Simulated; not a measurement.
Does Ba2HfS4 in I4/mmm form from BaS and HfS2?

Plane-wave DFT with scalar-relativistic PAW potentials, cutoff 420 eV, Γ-centred meshes chosen by cell and gap, Gaussian smearing with energies taken to zero width. Every cell was relaxed (cell and atoms) in a run of its own, within the symmetry of its start. Functional: PBE.

The ternary relaxed to I4/mmm, 7 atoms in the computed cell, a = 4.965 Å, c = 15.791 Å; sites (symmetry × multiplicity) Ba 4mm × 4, Hf 4/mmm × 2, S 4mm × 4 + mmm. × 4.

Total energies hold large constants for each element; a whole number of eV per atom of each element is taken off below, which cancels in a balanced reaction.

| compound | lowest structure computed | structures tried | V (Å³/atom) | gap on mesh (eV) | E (eV per formula unit, common shift removed) |
| --- | --- | --- | --- | --- | --- |
| Ba2HfS4 | I4/mmm | 1 | 27.81 | 0.86 | -13.3319 |
| BaS | Fm-3m | 6 | 33.21 | 2.23 | -3.8642 |
| HfS2 | P-3m1 | 7 | 26.39 | 1.25 | -5.2130 |

Problem. Balance the reaction and work out its energy at 0 K.

Solution. The balance is 2 BaS + HfS2 → Ba2HfS4. ΔE = -0.391 eV per formula unit, -56 meV/atom, and the volume changes by -8.2 %. The ternary lies below these binaries, so it can form from them; whether it is stable also hangs on other ternaries and on other oxidation states, which this balance leaves out. Against the elements it is bound by 1.95 eV/atom, 35 times the size of this reaction energy: most of the binding is already in the binaries, and stability is decided by the small rest. A lower form of a binary that wasn't tried would raise the value, and a lower form of the ternary would lower it.

Spin-orbit coupling is left out, which matters for the bands of heavy elements. Each cell of HfS2 holds layers, and where no dispersion correction was added their binding is poorly described.

Timing: 6 timed runs behind this needed 3.2 to 91 s of wall time each (median 14 s), on 1 to 10 threads of various Arm Neoverse and Intel Xeon processors (where recorded). Launch command of the longest: `dft run input.yaml --threads 4 --pin off --max-ram 9216MiB --backend cpu --events-out ev --progress --plain --runs-dir out`. Some hosts were shared, so the times are rough. The program was a development build.
